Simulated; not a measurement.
A crystal relaxed with r2SCAN in a PAW code has space group P3m1 (No. 156) and a = 3.279 Å, c = 5.275 Å.

```csv
atom,site,x,y,z
Zr,1a,0.0000,0.0000,0.0023
Zn,1c,0.6667,0.3333,0.4502
Xx,1b,0.3333,0.6667,0.2604
Xx,1c,0.6667,0.3333,0.8171
```

With r2SCAN the valence top lies at Γ and the conduction bottom at L, 2.48 eV higher; the smallest vertical gap, at L, is 3.10 eV. A second conduction valley, at M, lies only 16 meV higher, so their order isn't settled. HSE06 gives an indirect gap of 3.21 eV, from Γ to L–M (0.50 of the way from L); the least direct gap is 3.94 eV at L. Meshes: r2SCAN 12×12×6, HSE06 6×6×4. r2SCAN's ε∞ is 8.5 along x and y, 6.9 along z.

Question: Which element is Xx?
A. Bi
B. P
C. As
D. N

Answer: D. Xx is N: a 4-atom cell of ZrZnN2 (P3m1) from a materials database. Zr is surrounded by 6 N at 2.13–2.33 Å; Zn is surrounded by 4 N at 1.93–2.14 Å; N is surrounded by 3 Zn at 2.14 Å and 3 Zr at 2.33 Å; N is surrounded by 1 Zn at 1.93 Å and 3 Zr at 2.13 Å.

Spin-unpolarised throughout; all numbers are computed.

The meshes of the hybrids are coarse, so their gaps aren't converged to the digits shown.

Run times: 8 timed runs behind this (inputs of 4 atoms) needed 13 s to 4.6 min of wall time each (median 79 s), on 2 threads of Arm Neoverse N1. Among them: r2SCAN single point, 29 s; r2SCAN relaxation, 1.7 min; HSE06 single point, 2.9 min. Each time covers all that its run computed. The hosts were shared with other jobs. The program was a development build.
